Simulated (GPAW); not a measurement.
# PbSe (Clausthalite) (Fm-3m) in GPAW: a series of runs, part 2 of 3

GPAW 26.7.0.

## 3. Band structure, WC, spin-orbit coupling, no magnetisation

run.py reads:

```python
import numpy as np
import spglib
from ase import Atoms
from ase.dft.bandgap import bandgap
from ase.io import read, write
from ase.units import GPa
from gpaw import GPAW, PW, setup_paths
from gpaw.spinorbit import soc_eigenstates

setup_paths.insert(0, '.')

atoms = read('PbSe.cif')
cell, positions, numbers = spglib.find_primitive(
    (atoms.cell[:], atoms.get_scaled_positions(), atoms.numbers), symprec=1e-4)
atoms = Atoms(numbers, cell=cell, scaled_positions=positions, pbc=True)

calc = GPAW(mode=PW(600),
            xc='WC',
            kpts={'size': (6, 6, 6), 'gamma': True},
            occupations={'name': 'fermi-dirac', 'width': 0.05},
            nbands=19,
            convergence={'density': 1e-05, 'energy': 1e-05},
            maxiter=150,
            txt='gpaw.txt')
atoms.calc = calc
energy = atoms.get_potential_energy()
forces = atoms.get_forces()
stress = atoms.get_stress()
calc.write('gs.gpw')
write('result.traj', atoms)
print(f'Energy: {energy:.6f} eV')
print('Forces (eV/A):')
print(forces.round(4))
print('Stress (GPa):', (stress / GPa).round(3))
print('Fermi level:', round(calc.get_fermi_level(), 4), 'eV')
print(f'Gap: {bandgap(calc)[0]:.4f} eV, direct: {bandgap(calc, direct=True)[0]:.4f} eV')

path = atoms.cell.bandpath('GXWKGLUWLK,UX', npoints=80, eps=1e-4)
bs_calc = calc.fixed_density(kpts=path, symmetry='off', nbands=31,
                             convergence={'bands': 'CBM+6.0', 'eigenstates': 1e-6}, txt='bands.txt')
bs = bs_calc.band_structure()
bs.write('bs.json')
print(f'Gap on the path: {bandgap(bs_calc)[0]:.4f} eV')

soc = soc_eigenstates(bs_calc, theta=0, phi=0)
np.savetxt('soc_bands.dat', soc.eigenvalues(), fmt='%.4f')
mesh = soc_eigenstates('gs.gpw', theta=0, phi=0)
np.savetxt('soc_mesh.dat', mesh.eigenvalues(), fmt='%.4f')
print('Fermi level with spin-orbit coupling:', round(mesh.fermi_level, 4), 'eV')
```

PbSe.cif reads:

```cif
data_PbSe
_cell_length_a 6.12130000
_cell_length_b 6.12130000
_cell_length_c 6.12130000
_cell_angle_alpha 90.00000000
_cell_angle_beta 90.00000000
_cell_angle_gamma 90.00000000
_space_group_name_H-M_alt 'Fm-3m'
_space_group_name_Hall '-F 4 2 3'
_space_group_IT_number 225
loop_
_space_group_symop_operation_xyz
'x,y,z'
'-x,-y,-z'
'-y,x,z'
'y,-x,-z'
'-x,-y,z'
'x,y,-z'
'y,-x,z'
'-y,x,-z'
'x,-y,-z'
'-x,y,z'
'-y,-x,-z'
'y,x,z'
'-x,y,-z'
'x,-y,z'
'y,x,-z'
'-y,-x,z'
'z,x,y'
'-z,-x,-y'
'z,-y,x'
'-z,y,-x'
'z,-x,-y'
'-z,x,y'
'z,y,-x'
'-z,-y,x'
'-z,x,-y'
'z,-x,y'
'-z,-y,-x'
'z,y,x'
'-z,-x,y'
'z,x,-y'
'-z,y,x'
'z,-y,-x'
'y,z,x'
'-y,-z,-x'
'x,z,-y'
'-x,-z,y'
'-y,z,-x'
'y,-z,x'
'-x,z,y'
'x,-z,-y'
'-y,-z,x'
'y,z,-x'
'-x,-z,-y'
'x,z,y'
'y,-z,-x'
'-y,z,x'
'x,-z,y'
'-x,z,-y'
'x,y+1/2,z+1/2'
'-x,-y+1/2,-z+1/2'
'-y,x+1/2,z+1/2'
[... 62 lines left out ...]
'-z+1/2,-x,-y+1/2'
'z+1/2,-y,x+1/2'
'-z+1/2,y,-x+1/2'
'z+1/2,-x,-y+1/2'
'-z+1/2,x,y+1/2'
'z+1/2,y,-x+1/2'
'-z+1/2,-y,x+1/2'
'-z+1/2,x,-y+1/2'
'z+1/2,-x,y+1/2'
'-z+1/2,-y,-x+1/2'
'z+1/2,y,x+1/2'
'-z+1/2,-x,y+1/2'
'z+1/2,x,-y+1/2'
'-z+1/2,y,x+1/2'
'z+1/2,-y,-x+1/2'
'y+1/2,z,x+1/2'
'-y+1/2,-z,-x+1/2'
'x+1/2,z,-y+1/2'
'-x+1/2,-z,y+1/2'
'-y+1/2,z,-x+1/2'
'y+1/2,-z,x+1/2'
'-x+1/2,z,y+1/2'
'x+1/2,-z,-y+1/2'
'-y+1/2,-z,x+1/2'
'y+1/2,z,-x+1/2'
'-x+1/2,-z,-y+1/2'
'x+1/2,z,y+1/2'
'y+1/2,-z,-x+1/2'
'-y+1/2,z,x+1/2'
'x+1/2,-z,y+1/2'
'-x+1/2,z,-y+1/2'
'x+1/2,y+1/2,z'
'-x+1/2,-y+1/2,-z'
'-y+1/2,x+1/2,z'
'y+1/2,-x+1/2,-z'
'-x+1/2,-y+1/2,z'
'x+1/2,y+1/2,-z'
'y+1/2,-x+1/2,z'
'-y+1/2,x+1/2,-z'
'x+1/2,-y+1/2,-z'
'-x+1/2,y+1/2,z'
'-y+1/2,-x+1/2,-z'
'y+1/2,x+1/2,z'
'-x+1/2,y+1/2,-z'
'x+1/2,-y+1/2,z'
'y+1/2,x+1/2,-z'
'-y+1/2,-x+1/2,z'
'z+1/2,x+1/2,y'
'-z+1/2,-x+1/2,-y'
'z+1/2,-y+1/2,x'
'-z+1/2,y+1/2,-x'
'z+1/2,-x+1/2,-y'
'-z+1/2,x+1/2,y'
'z+1/2,y+1/2,-x'
'-z+1/2,-y+1/2,x'
'-z+1/2,x+1/2,-y'
'z+1/2,-x+1/2,y'
'-z+1/2,-y+1/2,-x'
'z+1/2,y+1/2,x'
'-z+1/2,-x+1/2,y'
'z+1/2,x+1/2,-y'
'-z+1/2,y+1/2,x'
'z+1/2,-y+1/2,-x'
'y+1/2,z+1/2,x'
'-y+1/2,-z+1/2,-x'
'x+1/2,z+1/2,-y'
'-x+1/2,-z+1/2,y'
'-y+1/2,z+1/2,-x'
'y+1/2,-z+1/2,x'
'-x+1/2,z+1/2,y'
'x+1/2,-z+1/2,-y'
'-y+1/2,-z+1/2,x'
'y+1/2,z+1/2,-x'
'-x+1/2,-z+1/2,-y'
'x+1/2,z+1/2,y'
'y+1/2,-z+1/2,-x'
'-y+1/2,z+1/2,x'
'x+1/2,-z+1/2,y'
'-x+1/2,z+1/2,-y'
loop_
_atom_site_label
_atom_site_type_symbol
_atom_site_symmetry_multiplicity
_atom_site_Wyckoff_symbol
_atom_site_fract_x
_atom_site_fract_y
_atom_site_fract_z
_atom_site_occupancy
Pb1 Pb 4 a 0.0000000000 0.0000000000 0.0000000000 1
Se1 Se 4 b 0.5000000000 0.0000000000 0.0000000000 1
```

Potentials or basis: PAW data sets generated in the run's folder for this functional, pw.

Command:

```bash
$ gpaw-setup -f WC Pb Se
$ OMP_NUM_THREADS=1 python run.py
```

gpaw.txt:

```text
__  _  _
 | _ |_)|_||  |
 |__||  | ||/\| - 26.7.0

Input parameters:
  mode=PW(ecut=600.0),
  convergence={'density': 1e-05, 'energy': 1e-05},
  kpts=MonkhorstPack(size=(6, 6, 6), gamma=True),
  maxiter=150,
  nbands=19,
  occupations=Occupations(name='fermi-dirac', width=0.05),
  xc=XC(name='WC')

Diagonalizing LCAO Hamiltonian
Converting LCAO to pw mode

                Se

       Pb

Atoms  # Å, Bohr magnetons
|   | symbol |        x |        y |        z |    initial magnetic moments |
|---|--------|----------|----------|----------|-----------------------------|
| 0 |     Pb | 0.000000 | 0.000000 | 0.000000 | ( 0.0000,  0.0000,  0.0000) |
| 1 |     Se | 3.060650 | 3.060650 | 3.060650 | ( 0.0000,  0.0000,  0.0000) |

Unit cell  # Å
| periodic |        x |        y |        z |  lengths |    angles |
|----------|----------|----------|----------|----------|-----------|
|      yes | 0.000000 | 3.060650 | 3.060650 | 4.328413 | 60.000000 |
|      yes | 3.060650 | 0.000000 | 3.060650 | 4.328413 | 60.000000 |
[... 203 lines left out ...]
  Kinetic:          15.870070
  Coulomb:         -16.623448
  Zero:             -0.053753
  External:          0.000000
  Xc:               -8.265507
  Entropy:          -0.001774
  Spinorbit:         0.000000
  ----------------------------
  Free energy:      -9.074412
  Extrapolated:     -9.073525

dipole moment: (-25.915401, -25.915401, -25.915401)  # |e|*Ang

Fermi level: 6.021
Eigenvalues  # (at kpt = [0.000, 0.000, 0.000])
| band index |      eig [eV] | occ [0-2] |
|------------|---------------|-----------|
|          0 |       -10.815 |     2.000 |
|        ... |               |           |
|          2 |       -10.809 |     2.000 |
|          3 |       -10.809 |     2.000 |
|          4 |       -10.809 |     2.000 |
|          5 |        -7.691 |     2.000 |
|          6 |        -0.367 |     2.000 |
|          7 |         4.040 |     2.000 |
[... 9 lines left out ...]
|         17 |        14.175 |     0.000 |
|         18 |        14.916 |     0.000 |

Gap: 0.148 eV
Transition (v -> c):
  (s=0, k=15, n=9, [0.50, 0.50, 0.50]) -> (s=0, k=15, n=10, [0.50, 0.50, 0.50])
No difference between direct/indirect transitions

Forces  # eV/Ang
|       x |       y |       z |
|---------|---------|---------|
| 0.00000 | 0.00000 | 0.00000 |  # Pb   0
| 0.00000 | 0.00000 | 0.00000 |  # Se   1

Stress tensor  # eV/Ang^3
|         x |         y |         z |
|-----------|-----------|-----------|
|  0.004763 | -0.000000 | -0.000000 |
| -0.000000 |  0.004763 | -0.000000 |
| -0.000000 | -0.000000 |  0.004763 |

# Writing to gs.gpw (mode='')
```

stdout:

```text
Energy: -9.073525 eV
Forces (eV/A):
[[0. 0. 0.]
 [0. 0. 0.]]
Stress (GPa): [ 0.763  0.763  0.763 -0.    -0.    -0.   ]
Fermi level: 6.0208 eV
Gap: 0.1483 eV, direct: 0.1483 eV
Gap on the path: 0.1483 eV
Fermi level with spin-orbit coupling: 5.7319 eV
```

Wall time 47 s (1 thread of Arm Neoverse V2, shared host); peak memory 0.31 GiB.

What came out:

```yaml
Free_energy: -9.0744 eV
Pressure: -0.8 GPa
Band_gap_on_the_k_mesh: 0.48 eV, direct
Band_gap_along_the_path: 0.41 eV, indirect (least direct gap 0.52 eV)
```

Levels at the corners of the path, in eV from the valence-band top:
| point | band 17 | band 18 | band 19 | band 20 | band 21 | band 22 | band 23 | band 24 |
| --- | --- | --- | --- | --- | --- | --- | --- | --- |
| Γ | -1.28 | -1.28 | -1.28 | -1.28 | 3.08 | 3.08 | 6.00 | 6.00 |
| X | -3.21 | -3.21 | -2.62 | -2.62 | 3.96 | 3.96 | 4.67 | 4.67 |
| W | -3.79 | -3.79 | -0.41 | -0.41 | 1.92 | 1.92 | 5.17 | 5.17 |
| K | -2.55 | -2.55 | -1.94 | -1.94 | 3.19 | 3.19 | 4.49 | 4.49 |
| Γ | -1.28 | -1.28 | -1.28 | -1.28 | 3.08 | 3.08 | 6.00 | 6.00 |
| L | -0.98 | -0.98 | -0.13 | -0.13 | 0.41 | 0.41 | 1.69 | 1.69 |
| U | -2.55 | -2.55 | -1.94 | -1.94 | 3.19 | 3.19 | 4.49 | 4.49 |
| W | -3.79 | -3.79 | -0.41 | -0.41 | 1.92 | 1.92 | 5.17 | 5.17 |
| L | -0.98 | -0.98 | -0.13 | -0.13 | 0.41 | 0.41 | 1.69 | 1.69 |
| K | -2.55 | -2.55 | -1.94 | -1.94 | 3.19 | 3.19 | 4.49 | 4.49 |
| U | -2.55 | -2.55 | -1.94 | -1.94 | 3.19 | 3.19 | 4.49 | 4.49 |
| X | -3.21 | -3.21 | -2.62 | -2.62 | 3.96 | 3.96 | 4.67 | 4.67 |

Caveat: spin-orbit coupling was added after a scalar SCF, so levels and gaps hold it while energy, forces, pressure and moments don't; this program's spin-orbit splittings come out too wide for heavy elements.

## 4. Equation of state, TASK

run.py reads:

```python
from ase.eos import EquationOfState
from ase.io import Trajectory
from ase.spacegroup import crystal
from ase.units import GPa
from gpaw import GPAW, PW

# Pb 4a
# Se 4b
atoms = crystal(['Pb', 'Se'],
                basis=[[0.0, 0.0, 0.0],
                       [0.5, 0.0, 0.0]],
                spacegroup=225, setting=1,  # Fm-3m
                cellpar=[6.1213, 6.1213, 6.1213, 90.0, 90.0, 90.0],
                primitive_cell=True)

traj = Trajectory('eos.traj', 'w')
volumes, energies = [], []
for x in [0.94, 0.96, 0.98, 1.0, 1.02, 1.04, 1.06]:
    a = atoms.copy()
    a.set_cell(atoms.cell * x**(1 / 3), scale_atoms=True)
    calc = GPAW(mode=PW(600),
                xc='MGGA_X_TASK+LDA_C_PW',
                kpts={'size': (6, 6, 6), 'gamma': True},
                occupations={'name': 'fermi-dirac', 'width': 0.05},
                nbands=19,
                convergence={'density': 1e-05, 'energy': 1e-05},
                maxiter=150,
                txt=f'eos-{x:.2f}.txt')
    a.calc = calc
    energies.append(a.get_potential_energy(force_consistent=True))
    volumes.append(a.get_volume())
    p = -a.get_stress()[:3].mean() / GPa
    calc.write(f'eos-{x:.2f}.gpw')
    traj.write(a)
    print(f'{x:.2f} {volumes[-1]:10.4f} A^3 {energies[-1]:14.6f} eV {p:9.3f} GPa', flush=True)

v0, e0, B = EquationOfState(volumes, energies, eos='birchmurnaghan').fit()
print(f'V0 = {v0:.4f} A^3, E0 = {e0:.6f} eV, B0 = {B / GPa:.2f} GPa')
```

Potentials or basis: GPAW PAW data sets (gpaw-data 1.2.1), pw.

Command:

```bash
$ OMP_NUM_THREADS=1 python run.py
```

It took 4.9 min on 1 thread of Arm Neoverse V2, shared host; peak memory 0.99 GiB.

It converged, with:

```yaml
Equilibrium_volume: "33.08 Å³/atom (rough: see the caveat)"
Bulk_modulus: 36 GPa (rough)
```

Energy against volume, from the lowest point:
| volume (Å³/atom) | energy (meV/atom) |
| --- | --- |
| 26.951 | 155.39 |
| 27.524 | 116.97 |
| 28.097 | 84.23 |
| 28.671 | 56.62 |
| 29.244 | 33.65 |
| 29.818 | 14.92 |
| 30.391 | 0.00 |

Caveat: the minimum lies near or beyond the end of the volumes run; the PAW data sets were made with another functional, which shifts forces and pressure a little. Spin-orbit coupling is left out, which matters for the levels of Pb.

## 5. Equation of state, HSE06

run.py reads:

```python
from ase import Atoms
from ase.eos import EquationOfState
from ase.io import Trajectory
from ase.units import GPa
from gpaw import GPAW, PW

atoms = Atoms(['Pb', 'Se'],
              cell=[[0.0, 3.06065, 3.06065],
                    [3.06065, 0.0, 3.06065],
                    [3.06065, 3.06065, 0.0]],
              scaled_positions=[[0.0, 0.0, 0.0],
                                [0.5, 0.5, 0.5]],
              pbc=True)

traj = Trajectory('eos.traj', 'w')
volumes, energies = [], []
for x in [0.94, 0.96, 0.98, 1.0, 1.02, 1.04, 1.06]:
    a = atoms.copy()
    a.set_cell(atoms.cell * x**(1 / 3), scale_atoms=True)
    calc = GPAW(mode=PW(450),
                xc='HSE06',
                kpts={'size': (2, 2, 2), 'gamma': True},
                occupations={'name': 'fermi-dirac', 'width': 0.05},
                nbands=15,
                convergence={'density': 1e-05, 'energy': 1e-05},
                maxiter=60,
                txt=f'eos-{x:.2f}.txt')
    a.calc = calc
    energies.append(a.get_potential_energy(force_consistent=True))
    volumes.append(a.get_volume())
    calc.write(f'eos-{x:.2f}.gpw')
    traj.write(a)
    print(f'{x:.2f} {volumes[-1]:10.4f} A^3 {energies[-1]:14.6f} eV', flush=True)

v0, e0, B = EquationOfState(volumes, energies, eos='birchmurnaghan').fit()
print(f'V0 = {v0:.4f} A^3, E0 = {e0:.6f} eV, B0 = {B / GPa:.2f} GPa')
```

Command:

```bash
$ OMP_NUM_THREADS=1 python run.py
```

Run time: 24 min. Hardware: 1 thread of Arm Neoverse V1, shared host; peak memory 0.25 GiB.

The run converged. Its results:

| Property | Result |
| --- | --- |
| Equilibrium volume | 31.10 Å³/atom (rough: see the caveat) |
| Bulk modulus | 53 GPa (rough) |

Energy against volume, from the lowest point:
| volume (Å³/atom) | energy (meV/atom) |
| --- | --- |
| 26.951 | 106.79 |
| 27.524 | 75.58 |
| 28.097 | 51.10 |
| 28.671 | 32.31 |
| 29.244 | 16.92 |
| 29.818 | 4.84 |
| 30.391 | 0.00 |

Caveat: the k mesh is coarse (spacing up to 0.89 Å⁻¹), so the values aren't converged, least of all with exact exchange; the energies scatter about the fit; the fit is doubtful: noisy points or a state that changes with volume; exact exchange converges slowly with the k mesh, and this mesh is small; the minimum lies near or beyond the end of the volumes run; the PAW data sets were made with another functional, which shifts forces and pressure a little. The run has no spin-orbit coupling, so splittings on Pb are missing.

(Part 2 of 3 ends here.)
